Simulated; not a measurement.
## Run on GdTlTe2 (R-3m) — collinear moments

Method: DFT, LDA, PAW with the program's default frozen-core files, scalar-relativistic.

Command: `dft run input.yaml --threads 2 --pin off --max-ram 4096MiB --backend cpu --events-out ev --progress --plain --runs-dir out`

```yaml
crystal:
  lattice:
    - [2.2461994078, 1.2968438328, 8.1286502263]
    - [-2.2461994078, 1.2968438328, 8.1286502263]
    - [0.0, -2.5936876655, 8.1286502263]
  atoms:
    - { symbol: Gd, position: [0.0, 0.0, 0.0], spin: -7.0 }
    - { symbol: Tl, position: [0.5, 0.5, 0.5] }
    - { symbol: Te, position: [0.7384081, 0.7384081, 0.7384081] }
    - { symbol: Te, position: [0.2615919, 0.2615919, 0.2615919] }
magnetization:
  spin_polarized: true
kpoints:
  mp_grid: { grid: [6, 6, 6] }
scf:
  occupations: { method: fermi_dirac, width: 0.05 }
hamiltonian:
  xc: lda
  pseudopotentials: { kind: paw }
output:
  forces: true
  stress: true
  eigenvalues: true
  write_density: true
  write_potential: true
  elf: true
  volumetric_format: npy
```

Output:

```
basis.fft_grid_basis auto: the FFT boxes are laid along the combinations [[1, -1, 0], [0, 1, 0], [0, -1, 1]] of the cell's own vectors, 4.492, 8.532 and 4.492 Å long. The dense box has 32×60×32 points. Along the cell's own vectors, as sized, it would have 60×60×60, 3.52 times as many. Of the 12 symmetry operations that the crystal satisfies within crystal.symmetry.tolerance (time reversal apart; o …
Engine: dft
Pseudopotentials: kind: paw
Pseudopotential: Gd, paw, valence charge 18, recommended cutoff 420 eV (normal), Gd.paw
Pseudopotential: Tl, paw, valence charge 13, recommended cutoff 420 eV (normal), Tl.paw
Pseudopotential: Te, paw, valence charge 16, recommended cutoff 420 eV (normal), Te.paw
Functional definition: SPW92
  exchange = slater_x
  correlation = pw_c
Crystal: 4 atoms, lattice volume = 142.071 Å³
Basis set: ecut = 420 eV, 2799 PW (Γ), FFT grids on a1−a2, a2, −a2+a3
Bands: 42, of which v1, the nominal top of the filled ones, is band 32 counted from 1 (31 counted from 0)
Symmetry: 12 space group operations
Space group: R-3m (ITA 166), of the structure as read, at distance tolerance 5.2e-5 Å
Magnetic group: BNS 166.97 (UNI 1327), of the structure as read, at distance tolerance 5.2e-5 Å
k-points: 32 of 216
Non-local potential: Gd, projectors of the file, l = 0: 3, l = 1: 2, l = 2: 2, l = 3: 3
Non-local potential: Tl, projectors of the file, l = 0: 2, l = 1: 2, l = 2: 2, l = 3: 1
Non-local potential: Te, projectors of the file, l = 0: 2, l = 1: 2, l = 2: 2, l = 3: 2
PAW form: soft (Blöchl's): semilocal exchange-correlation on the pseudo side does not see the compensation charge
PAW frozen core: Gd, regenerated for the run's functional, and the local potential with it (the file was generated under x = pbe(κ = 0.804, μ = 0.2195149727645171), c = pbe(β = 0.06672455060314922))
PAW frozen core: Tl, regenerated for the run's functional, and the local potential with it (the file was generated under x = pbe(κ = 0.804, μ = 0.2195149727645171), c = pbe(β = 0.06672455060314922))
PAW frozen core: Te, regenerated for the run's functional, and the local potential with it (the file was generated under x = pbe(κ = 0.804, μ = 0.2195149727645171), c = pbe(β = 0.06672455060314922))
PAW one-centre angular grid: Gd, 590 points (default); XC on 64 Gauss nodes
PAW one-centre angular grid: Tl, 590 points (default); XC on 64 Gauss nodes
PAW one-centre angular grid: Te, 590 points (default); XC on 64 Gauss nodes
Initial density: superposition of atomic densities (chi_scale 0.1, normalization cell, long waves kept (reshape's long-wave potential 0.12 eV rms))
Starting moments: Σ|m| = 7 μB on 1 of 4 sites
Initial wavefunctions: pseudopotential atomic-orbital guess
Functional: x = slater, c = lda
SCF iter   1: F=—  HF=-33933.650713 eV  |F-HF|=—  |Δ(HF+E_count)|=         —  Δρ=1.97e-2 (↑1.64e-2 ↓1.97e-2)  dr2=1.02e1  dr2_m=4.11e-2  M=-6.796 μB ∫|m|=6.903 μB  β_m=0.30  ethr=3.10e-3  ⟨swp⟩=6.5  Hψ=10110  notcnv=0
Mixer restart at iter 1: flushing history
preconditioner: auto → Kerker (q_TF=auto, 2.382 Å⁻¹)  [metal: Δε(μ)=0.148 eV  Ē_g=7.443 eV  σ=0.050 eV  W_gap=0.47  n_scr=30 (ndim 8)  ℏωp=18.4 eV  f_vac=0.011  D(μ)=2.43/eV (n_scr^D=16)]
[...]
SCF iter   9: F=—  HF=-33931.787483 eV  |F-HF|=—  |Δ(HF+E_count)|=   4.54e-5  Δρ=3.70e-5 (↑3.70e-5 ↓3.57e-5)  dr2=2.77e-5  dr2_m=6.51e-8  M=-6.981 μB ∫|m|=7.025 μB  β_m=0.98  ethr=3.55e-7  ⟨swp⟩=2.4  Hψ=4157  notcnv=0  defer=71
SCF iter  10: F=—  HF=-33931.787479 eV  |F-HF|=—  |Δ(HF+E_count)|=   4.26e-6  Δρ=1.56e-5 (↑1.56e-5 ↓1.18e-5)  dr2=2.67e-6  dr2_m=2.95e-8  M=-6.982 μB ∫|m|=7.025 μB  β_m=0.99  ethr=4.40e-8  ⟨swp⟩=2.6  Hψ=4189  notcnv=0  defer=71
[...]
Internal energy: -33931.783677 eV  (E = F + TS)
E sigma→0 (E₀):  -33931.785577 eV
Entropy (-TS):   -0.003801 eV (-0.950 meV/atom)
Fermi energy:    8.183165 eV
--- Per-component energies (eV) ---
  E_band       = -642.205289
  E_kinetic    = 1094.306724
  E_local      = -6350.759511  (includes V_loc(G=0)·N_el)
  E_nonlocal   = 13.773790
  E_hartree    = 3177.464637
  E_xc         = -706.335776
  E_vxc        = -603.070660  (∫ρ·V_xc dr)
  E_paw        = -25135.958134  (= ΣΔE_a)
  E_vpaw       = -1151.396553  (= ΣTr[D̂ρ^β])
  E_aug_tail   = -0.000390  (compensation charges beyond the density's cutoff)
  E_ewald      = -6026.769813
  E_core_change = 2.494795  (= ΣΔE_core)
  E_smearing   = -0.003801  (= −TS)
  E_closure    = 0.000000  (closes the sum)
  Σ components = -33931.787478   (vs F -33931.787478, Δ=0.00e0)
--- Forces (eV/Å), atoms counted from 1 ---
  atom   1  Gd     0.00000000    -0.00000000    -0.00000000
  atom   2  Tl     0.00000000    -0.00000000     0.00000000
  atom   3  Te     0.00000000    -0.00000000    -0.10270997
  atom   4  Te     0.00000000     0.00000000     0.10270997
  max |Σ_I F_I| component: 0.00e0 eV/Å
--- Stress (GPa, compression-positive) ---
       -3.176465       0.000000       0.000000
        0.000000      -3.176465      -0.000000
        0.000000      -0.000000      -3.411670
  P = ⅓ Tr σ = -3.2549 GPa (-32.549 kbar)
--- Band table (eV; the first three rows and the last of 64) ---
  k-point 0 ↑: bands = ["-34.1206", "-27.8260", "-27.8260", "-27.8259", "-27.8259", "-27.8221", "-27.8220", "-27.8073", "-27.8073", "-27.8071", "-27.8071", "-12.3634", "-12.2759", "-12.2759", "-3.0473", "-2.8523", "-2.8523", "-2.8060", "-2.8060", "-2.7853", "-2.2361", "1.9473", "6.2349", "6.3504", "6.3504", "6.6142", "7.3433", "7.3433", "8.4572", "8.5112", "8.5112", "8.5700", "8.7450", "8.8498", " …
  k-point 1 ↑: bands = ["-34.1199", "-27.8262", "-27.8262", "-27.8257", "-27.8256", "-27.8220", "-27.8218", "-27.8073", "-27.8071", "-27.8071", "-27.8069", "-12.3549", "-12.3063", "-12.2819", "-2.9414", "-2.8801", "-2.8399", "-2.8263", "-2.8070", "-2.7307", "-2.1637", "2.1244", "5.5555", "5.8032", "6.3512", "7.0408", "7.1552", "7.2392", "8.4655", "8.5089", "8.5101", "8.5602", "8.6496", "8.7100", " …
  k-point 2 ↑: bands = ["-34.1187", "-27.8264", "-27.8262", "-27.8256", "-27.8253", "-27.8217", "-27.8216", "-27.8072", "-27.8070", "-27.8067", "-27.8065", "-12.3677", "-12.3360", "-12.2938", "-3.0077", "-2.8428", "-2.8245", "-2.8057", "-2.7993", "-2.4470", "-2.0249", "2.4007", "4.8712", "5.3902", "6.2155", "6.2557", "6.9276", "7.2470", "8.4782", "8.4953", "8.5033", "8.5261", "8.5297", "8.6442", " …
  k-point 31 ↓: bands = ["-37.0126", "-27.8252", "-27.8252", "-27.8252", "-27.8252", "-27.8214", "-27.8213", "-27.8057", "-27.8057", "-27.8055", "-27.8055", "-14.4880", "-14.4240", "-14.4240", "-2.8789", "-2.8514", "-2.8514", "-2.8417", "-2.8048", "-2.8048", "-2.5037", "2.3170", "3.5686", "3.5755", "3.5755", "3.5910", "3.5910", "3.6193", "3.6651", "4.6905", "6.1319", "6.1319", "7.7606", "7.7606",  …
```

Site moments (μB): Gd1 -6.90, Tl2 0.00, Te3 0.00, Te4 0.00. Cell moment -6.98 μB.

The magnetic group in the log treats spin as a scalar label, without spin–orbit coupling.

The PAW files were made with PBE; the program remakes their cores once for the run's functional and then keeps them frozen. Without U a semilocal functional puts the f levels too near the Fermi level, which can change moments and the order of magnetic states; site and cell moments are spin moments. Spin–orbit coupling is left out although heavy atoms are present. With open f shells a run can end in a state that isn't the lowest. The magnetic state is the one that this cell and start allow. It needn't be the compound's measured order, which may need a larger cell or be absent.

It took 44 s on 2 threads of Arm Neoverse N1 (shared host), peak memory 0.6 GiB.
